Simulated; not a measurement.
## K2TeCl6 (Fm-3m): the band gap by level of theory

All numbers come from an electronic-structure code. No magnetic order and no zero-point or thermal motion.

Structure: K2TeCl6 (started from an entry of an open crystallographic database), at its r2SCAN+rVV10 minimum. Space group Fm-3m (No. 225), cubic; conventional cell a = 10.034 Å, 28.06 Å³ an atom. K is surrounded by 12 Cl at 3.55 Å; Te is surrounded by 6 Cl at 2.54 Å; Cl is surrounded by 1 Te at 2.54 Å and 4 K at 3.55 Å.

Relaxed lattice by functional, symmetry kept:
```tsv
functional	k mesh	a (Å)	volume (Å³/atom)
PBE-D3(BJ)	4×4×4	10.118	28.78
r2SCAN+rVV10	4×4×4	10.034	28.06
```

Gaps on the r2SCAN+rVV10 cell, each the least over its mesh and the special points:
```json
{"level": "PBE", "k mesh": "4×4×4", "gap (eV)": "2.40", "kind": "indirect", "edges": "W → L", "least direct gap (eV)": "2.69"}
{"level": "PBE+SOC", "k mesh": "4×4×4", "gap (eV)": "2.30", "kind": "indirect", "edges": "W → L", "least direct gap (eV)": "2.59"}
{"level": "r2SCAN", "k mesh": "4×4×4", "gap (eV)": "2.61", "kind": "indirect", "edges": "W → L", "least direct gap (eV)": "2.91"}
{"level": "HSE06", "k mesh": "4×4×4", "gap (eV)": "3.11", "kind": "indirect", "edges": "W → L", "least direct gap (eV)": "3.42"}
{"level": "PBE0", "k mesh": "4×4×4", "gap (eV)": "3.80", "kind": "indirect", "edges": "W → L", "least direct gap (eV)": "4.12"}
```
PBE: smearing of 0.02 eV; the others have fixed occupations.
Wave cutoffs: 420 eV, 500 eV (r2SCAN).

HSE06 gives an indirect gap of 3.11 eV, from W to L; the least direct gap is 3.42 eV at L. Spin-orbit coupling changes the PBE gap by -0.097 eV, to 2.30 eV.

r2SCAN covers 30 % of the step from PBE to HSE06. Spin-orbit coupling moves PBE's least or direct gap by up to 0.098 eV, so it is at the margin where a tenth of an eV counts. All these functionals give a gap of the same kind, indirect.

r2SCAN (ground state on 4×4×4): The electronic dielectric tensor ε∞ is 3.33 in all directions. Born charges, averaged over directions: K +1.24, Te +4.48, Cl -1.16 e. The program notes that the ground state's band table doesn't vouch for all the bands that the response reads.

Only the levels marked +SOC include spin-orbit coupling.

Cost: 8 timed runs behind this (inputs of 9 atoms) took 6 to 71 s of wall time each (median 26 s), on 2 threads of AMD EPYC 7R13 (Zen 3), plus one NVIDIA H100 GPU for 4 of the runs. For example: PBE-D3(BJ) relaxation, 6.6 s on 2 threads; PBE band structure, 6.9 s on 2 threads; r2SCAN single point, 7 s on 2 threads; r2SCAN+rVV10 relaxation, 46 s on 2 threads; HSE06 single point, 61 s on one NVIDIA H100 GPU, with 2 threads; PBE0 single point, 71 s on one NVIDIA H100 GPU, with 2 threads. Each time covers all that its run computed. The hosts were shared with other jobs. The program was a development build.
